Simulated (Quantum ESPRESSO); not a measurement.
Mn:

```
Mn
1.0
    -1.54050    1.54050    1.54050
     1.54050   -1.54050    1.54050
     1.54050    1.54050   -1.54050
Mn
1
Direct
  0.00000 0.00000 0.00000
```

This isn't the form of Mn at room conditions, which is a 58-atom cubic cell.

| Property | Result |
| --- | --- |
| Program | Quantum ESPRESSO 7.5 |
| Task | single point |
| Functional | PBE |
| Potentials or basis | SSSP 1.3 efficiency PBE |
| Cutoff | 884 eV |
| Density cutoff | 10612 eV |
| k mesh | 12 × 12 × 12 |
| Occupations | fermi-dirac, width 0.05 eV |
| Spin | collinear spin, ferromagnetic start |
| Starting moments | [4.0] μB |

On this cell: pressure -9.4 GPa; net moment 3.09 μB per cell; site moments Mn +3.02 μB; band gap on the k mesh none (metal or under the smearing width).

The same run follows on a disturbed copy (cell strained at random at fixed volume):

```
Mn
1.0
    -1.54057    1.49435    1.53554
     1.52526   -1.52165    1.54754
     1.58013    1.56121   -1.56284
Mn
1
Cartesian
  -0.0378 -0.0568 -0.0632
```

What changes?

The energy (extrapolated to zero smearing) moves by +3.4 meV/atom; pressure -9.3 GPa; net moment 3.09 μB per cell; site moments Mn +3.01 μB; band gap on the k mesh none (metal or under the smearing width).

Stress tensor (GPa, compression positive):
```
-8.92 -1.89  0.71
-1.89 -9.70  1.28
 0.71  1.28 -9.25
```

Caveats: the cell was measured hot, at 1413 K.

Time and hardware: of two timed runs behind this (PBE single point), the shorter needed 52 s of wall time and the longer 9.6 min, on one thread of Intel Xeon Platinum 8488C (Sapphire Rapids). Launch command: `OMP_NUM_THREADS=1 pw.x -in pw.in > pw.out`. The hosts were shared, so the times are rough.
